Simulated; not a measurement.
# Calculated ¹⁸¹Ta nuclear quadrupole resonance for CsCa2Ta3O10

Cell: a Materials Project structure (computed, not necessarily an observed phase), atoms as given.

Space group P4/mmm (No. 123); a = 3.9506, c = 15.5136 Å.

| site | Wyckoff | site symmetry | x | y | z |
| --- | --- | --- | --- | --- | --- |
| Cs | 1d | 4/mmm | 0.5000 | 0.5000 | 0.5000 |
| Ca | 2h | 4mm | 0.5000 | 0.5000 | 0.8519 |
| Ta4 | 1a | 4/mmm | 0.0000 | 0.0000 | 0.0000 |
| Ta5 | 2g | 4mm | 0.0000 | 0.0000 | 0.2754 |
| O7 | 2g | 4mm | 0.0000 | 0.0000 | 0.6086 |
| O9 | 4i | 2mm. | 0.5000 | 0.0000 | 0.7512 |
| O13 | 2f | mmm. | 0.0000 | 0.5000 | 0.0000 |
| O15 | 2g | 4mm | 0.0000 | 0.0000 | 0.1270 |

One atom of each set is listed.

Computed with an electronic-structure code: DFT, r2SCAN, plane waves and PAW (field gradients read without the response of the frozen cores, which leaves them typically 4 to 6 % off), scalar-relativistic, 500 eV cutoff, Γ-centred 5×5×2 k-points, Fermi–Dirac smearing 0.02 eV.

¹⁸¹Ta: I = 7/2, Q = 3170 mb (year-2017 value). Static lattice, zero field.

**Question.** At which frequencies do the ¹⁸¹Ta NQR lines lie?

**Answer.** For I = 7/2 and η = 0 the lines are |C_Q|/14 times 1, 2 and 3; η shifts the lowest up most.

```csv
site,atoms,V_zz (10²¹ V/m²),C_Q (MHz),η,line frequencies (MHz)
Ta4,1,-9.12,-699,0.00,"49.9, 99.8, 149.8"
Ta5,2,-5.06,-388,0.00,"27.7, 55.4, 83.2"
```

An axis of threefold or higher order runs through Ta4 and Ta5, so V_zz lies along it and η is zero.

At this cell the r2SCAN pressure is -5 GPa, so with r2SCAN the cell would shrink if it were relaxed. The entry's cell may itself be off. The largest force is 1.0 eV/Å, so the atoms aren't at the calculated equilibrium and relaxing them would move these values. Without spin–orbit coupling the gradients at and beside Ta can be off by some per cent, at some sites by more.

Hardware: 1 thread of AMD EPYC 9R45 (Zen 5) (x86_64; 16 cores open to the job, memory cap 3.0 GiB, no GPU), a shared host with a load of 0.4 a core. Wall time 15 s, CPU time 15 s, peak memory 1.1 GiB.
